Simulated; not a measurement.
## CdS with an S vacancy — gradients around a point defect

Defect: an S vacancy, cell charge +2, 53 atoms; a supercell of CdS (zinc blende type, F-43m) built from a structure deposited in the COD, with the ions relaxed around the defect (PBE).

Space group F-43m (No. 216); a = 17.4990 Å.

```
site  Wyckoff  site symmetry       x       y       z
 Cd1      16e            .3m  0.3991  0.1009  0.3991
 Cd3      24g           2.mm  0.7500  0.0825  0.7500
 Cd5      48h            ..m  0.7533  0.9173  0.5827
Cd14       4d           -43m  0.7500  0.7500  0.7500
Cd18      16e            .3m  0.0839  0.5839  0.9161
 S28      48h            ..m  0.6669  0.9970  0.6669
 S31      16e            .3m  0.8330  0.8330  0.6670
 S35      16e            .3m  0.1671  0.6671  0.8329
 S41      24f           2.mm  0.0000  0.6654  0.0000
```

One atom of each set is listed; the run and its k-mesh use a cell of 53 atoms with edges of 12.37, 12.37, 12.37 Å.

The vacancy sits at fractional position (0.5000, 0.0000, 0.5000).

Level of theory: DFT, PBE, plane waves and PAW, scalar-relativistic, 420 eV cutoff, Γ-centred 2×2×2 k-points, Fermi–Dirac smearing 0.01 eV, cell charge +2.

V_zz is the principal component of the electric field gradient with the largest magnitude, η = (V_xx − V_yy)/V_zz and C_Q = eQV_zz/h.

Moments used: Q(33S) = -69.40 mb. A dash for C_Q marks nuclei without such a moment.

**Question.** What gradients do the nuclei at and around the defect feel?

**Answer.** The run is not spin-polarised.

```tsv
site	atoms alike	distance (Å)	V_zz (10²¹ V/m²)	η	C_Q (MHz)
Cd1	4	3.06	26.8	0.00	–
S28	12	4.13	2.47	0.31	-4.15
Cd5	12	4.88	-2.44	0.95	–
S41	6	5.86	0.56	0.52	-0.944
Cd3	6	6.35	1.08	0.13	–
S31	4	7.14	-0.092	0.00	0.154
S35	4	7.14	-0.65	0.00	1.09
Cd18	4	7.57	-0.42	0.00	–
Cd14	1	7.58	0.00	–	–
```

In the pure host every site is cubic and has no gradient, so all of these come from the defect and its images.

The defect repeats with the cell of 53 atoms, so it feels its images. Cd3, S31, S35, Cd18 and Cd14 lie about as near to a second image as to the first, so V_zz and η there (zeros too) aren't those beside a lone defect. A uniform background compensates the cell's charge. Without spin–orbit coupling (the program notes it for Cd) the gradients can shift by some per cent, and by up to a factor of two as the program warns. Where η is near 1 the sign of V_zz means little.

Run time: a run of the calculation behind this (53 atoms in its input) took 4.3 min of wall time on 4 threads of Arm Neoverse V1, with a peak memory of 6.4 GiB. Command: `dft run input.yaml --threads 4 --pin off --max-ram 8192MiB --backend cpu --events-out ev --progress --plain --runs-dir out`. The machine was shared with other jobs. The program was a development build.
